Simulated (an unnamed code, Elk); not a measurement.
## Tb: Kohn–Sham core eigenvalues

```yaml
crystal:
  lattice:
    - [3.60100, 0.00000, 0.00000]
    - [-1.80050, 3.11856, 0.00000]
    - [0.00000, 0.00000, 5.69360]
  atoms:
    - { symbol: Tb, position: [0.33333, 0.66667, 0.25000] }
    - { symbol: Tb, position: [0.66667, 0.33333, 0.75000] }
```

Atom numbers follow the list: Tb1, Tb2.

The cell is COD entry 9010992, as deposited and not checked against the literature; nothing was relaxed.

Semilocal functionals without a Hubbard term describe localised f shells poorly; where the shell is localised, the real material differs.

Runs of this kind can end on a higher state of the open shell or of the magnetic order, so this needn't be the ground state of the method.

These are results of DFT, PBE, all-electron APW+lo, Dirac cores, scalar-relativistic bands (Elk 11.2.3 with local patches), not measurements.

Sampling and basis: a Γ-centred 11×11×6 k mesh, Fermi–Dirac smearing of 0.0272 eV, R·Kmax = 8 on the mean sphere radius, lmax = 10, spin-polarised from start moments Tb1 up, Tb2 up, ending with a cell moment of 11.93 μB; the unnamed code's LAPW agrees with Elk's plain run of this crystal in finding no gap and within 0.2 μB a magnetic atom in the moment (where the two part, Elk's levels and gaps are left out).

Levels are Kohn–Sham eigenvalues in eV below the Fermi level. Cores are solved by the Dirac equation on point nuclei, without Breit or QED terms; the bands are scalar-relativistic. These are initial-state values: measured binding energies are usually larger (except deep s levels of the heaviest atoms), while splittings and shifts carry over better.

List the core levels of Tb1.

1s 51805.4, 2s 8582.8, 2p1/2 8155.4, 2p3/2 7408.8, 3s 1903.69, 3p1/2 1718.04, 3p3/2 1563.92, 3d3/2 1244.40, 3d5/2 1210.79, 4s 376.65, 4p1/2 303.90, 4p3/2 269.50, 4d3/2 149.72, 4d5/2 143.49.

What are the spin–orbit splittings of the core shells of Tb1?

2p 746.6 eV, 3p 154.1 eV, 3d 33.6 eV, 4p 34.4 eV, 4d 6.2 eV.

Wall time with 2 atoms in the input: unnamed code, 5.5 min on one thread of Intel Xeon Platinum 8259CL (Skylake/Cascade Lake). Time covers all that its run computed. Some hosts were shared with other jobs. The unnamed code was a development build.
